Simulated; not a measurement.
## Na₂TiF₆ — field gradients at the nuclei

The cell is a computed structure from the Materials Project (it need not be an observed phase), atoms as given.

```cif
data_Na2TiF6
_symmetry_space_group_name_H-M 'P-3m1'
_symmetry_Int_Tables_number 164
_cell_length_a 9.4269
_cell_length_b 9.4269
_cell_length_c 4.5479
_cell_angle_alpha 90.000
_cell_angle_beta 90.000
_cell_angle_gamma 120.000
loop_
_atom_site_label
_atom_site_type_symbol
_atom_site_symmetry_multiplicity
_atom_site_Wyckoff_symbol
_atom_site_fract_x
_atom_site_fract_y
_atom_site_fract_z
Na Na 6 g 0.3423 0.3423 0.0000
Ti7 Ti 2 d 0.6667 0.3333 0.4970
Ti9 Ti 1 a 0.0000 0.0000 0.0000
F10 F 6 i 0.5716 0.4284 0.7325
F16 F 6 i 0.7614 0.2386 0.2628
F19 F 6 i 0.0971 0.9029 0.2215
```

One atom of each set is listed.

Level of theory: DFT, PBE, plane waves and PAW, scalar-relativistic, 420 eV cutoff, Γ-centred 3×3×5 k-points, Fermi–Dirac smearing 0.02 eV.

V_zz is the principal component of the electric field gradient with the largest magnitude, η = (V_xx − V_yy)/V_zz and C_Q = eQV_zz/h. ν_Q = 3|C_Q|/[2I(2I − 1)].

23Na: I = 3/2, Q = 104.0 mb; ⁴⁹Ti: I = 7/2, Q = 247.0 mb. Nuclear quadrupole moments: year-2017 set (Pyykkö).

```tsv
site	atoms	first shell	C_Q (MHz)	η	ν_Q (MHz)
Na	6	6 F at 2.25–2.29 Å	0.767	0.91	0.384
Ti7	2	6 F at 1.88–1.89 Å	3.22	0.00	0.230
Ti9	1	6 F at 1.88 Å	18.3	0.00	1.31
```

An axis of threefold or higher order runs through Ti7 and Ti9, so V_zz lies along it and η is zero.

F has no stable isotope with a ground-state quadrupole moment in the table, so these sites are left out.

Timing: the run behind this (27 atoms in its input) needed 19 s of wall time on one thread of AMD EPYC 9R45 (Zen 5). Command: `dft run input.yaml --threads 1 --pin off --max-ram 2560MiB --backend cpu --events-out ev --progress --plain --runs-dir out`. The host was shared with other jobs. The program was a development build.
